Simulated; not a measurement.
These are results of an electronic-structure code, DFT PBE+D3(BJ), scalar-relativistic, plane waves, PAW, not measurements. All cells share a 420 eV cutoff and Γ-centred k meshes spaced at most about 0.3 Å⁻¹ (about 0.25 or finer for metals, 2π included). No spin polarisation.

Temperature and zero-point effects are left out.

**Question.** Order these relaxed structures of GaAs by energy, lowest first, with the energy over the lowest of them.
A.

```cif
data_structure
_symmetry_space_group_name_H-M 'P-6m2'
_symmetry_Int_Tables_number 187
_cell_length_a 4.0726
_cell_length_b 4.0726
_cell_length_c 4.3757
_cell_angle_alpha 90.000
_cell_angle_beta 90.000
_cell_angle_gamma 120.000
_cell_volume 62.85
loop_
_atom_site_label
_atom_site_type_symbol
_atom_site_symmetry_multiplicity
_atom_site_Wyckoff_symbol
_atom_site_fract_x
_atom_site_fract_y
_atom_site_fract_z
_atom_site_occupancy
Ga1 Ga 1 e 0.66667 0.33333 0.00000 1
As1 As 1 a 0.00000 0.00000 0.00000 1
```

B.

```cif
data_structure
_symmetry_space_group_name_H-M 'P6_3/mmc'
_symmetry_Int_Tables_number 194
_cell_length_a 4.0802
_cell_length_b 4.0802
_cell_length_c 7.0315
_cell_angle_alpha 90.000
_cell_angle_beta 90.000
_cell_angle_gamma 120.000
_cell_volume 101.38
loop_
_atom_site_label
_atom_site_type_symbol
_atom_site_symmetry_multiplicity
_atom_site_Wyckoff_symbol
_atom_site_fract_x
_atom_site_fract_y
_atom_site_fract_z
_atom_site_occupancy
Ga1 Ga 2 b 0.00000 0.00000 0.75000 1
As1 As 2 d 0.33333 0.66667 0.75000 1
```

C.

```cif
data_structure
_symmetry_space_group_name_H-M 'F-43m'
_symmetry_Int_Tables_number 216
_cell_length_a 5.6749
_cell_length_b 5.6749
_cell_length_c 5.6749
_cell_angle_alpha 90.000
_cell_angle_beta 90.000
_cell_angle_gamma 90.000
_cell_volume 182.75
loop_
_atom_site_label
_atom_site_type_symbol
_atom_site_symmetry_multiplicity
_atom_site_Wyckoff_symbol
_atom_site_fract_x
_atom_site_fract_y
_atom_site_fract_z
_atom_site_occupancy
Ga1 Ga 4 a 0.00000 0.00000 0.00000 1
As1 As 4 c 0.25000 0.25000 0.25000 1
```

**Answer.** C (0 meV/atom), B (511 meV/atom), A (581 meV/atom). Forms: C zinc blende type, F-43m; B P6_3/mmc; A P-6m2. Counting As atoms around Ga (those within 1.25 times the shortest such distance or 1.15 times the sum of covalent radii): C has Ga 4; B has Ga 3; A has Ga 3. Origin: A and B, invented; C, reached from a Materials Project cell.

Cells relaxed within their symmetry can be saddle points. Some structure types and database cells were kept out of the candidates from the start, so a known form may be missing.
